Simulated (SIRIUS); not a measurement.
# InAs under changes of volume

One of the cells (28.529 Å³/atom); the others are scaled copies at fixed shape and fractional positions:

```
In As
1.0
     4.31140    0.00000    0.00000
    -2.15570    3.73378    0.00000
     0.00000    0.00000    7.08879
In As
2 2
Direct
  0.33333 0.66667 0.00059
  0.66667 0.33333 0.50059
  0.33333 0.66667 0.37491
  0.66667 0.33333 0.87491
```

Measurements of this composition are mostly on another form, of space group No. 216.

* Program: SIRIUS 7.12.0
* Functional: PBEsol
* Potentials or basis: PseudoDojo 0.4.1 PBEsol standard (scalar relativistic)
* Cutoff: 1152 eV
* Density cutoff: 4606 eV
* k mesh: 7 × 7 × 4
* Occupations: fermi-dirac, width 0.05 eV
* Spin: no spin polarisation

| volume (Å³/atom) | energy over the lowest point (meV/atom) | pressure (GPa) | largest force (eV/Å) |
| --- | --- | --- | --- |
| 26.817 | 13.30 | 3.2 | 0.019 |
| 27.387 | 4.29 | 1.8 | 0.014 |
| 27.958 | 0.03 | 0.6 | 0.008 |
| 28.529 | 0.00 | -0.5 | 0.003 |
| 29.099 | 3.75 | -1.5 | 0.001 |
| 29.670 | 10.85 | -2.4 | 0.006 |
| 30.240 | ? | ? | ? |

Q: What does the run at 30.240 Å³/atom give?

A: Energy over the lowest point 20.93 meV/atom; pressure -3.2 GPa; largest force 0.010 eV/Å.

Worked out: A Birch-Murnaghan fit of order 3 (a polynomial in V^(-2/3)) to the other rows has its minimum at 28.24 Å³/atom with B0 = V·E''(V) = 55 GPa and B' = 4.8 at fixed shape and positions, which overstates the stiffness. It gives 20.93 meV/atom at 30.240 Å³/atom, against the run's 20.93, and -dE/dV = -3.2 GPa, against -3.2.

Energies are extrapolated to zero smearing.

Timing: 7 timed runs behind this (PBEsol single point; inputs of 4 atoms) took 51 to 95 s of wall time each (median 75 s), on 4 threads of Intel Xeon Platinum 8559C (Emerald Rapids). The hosts were shared, so the times are rough.
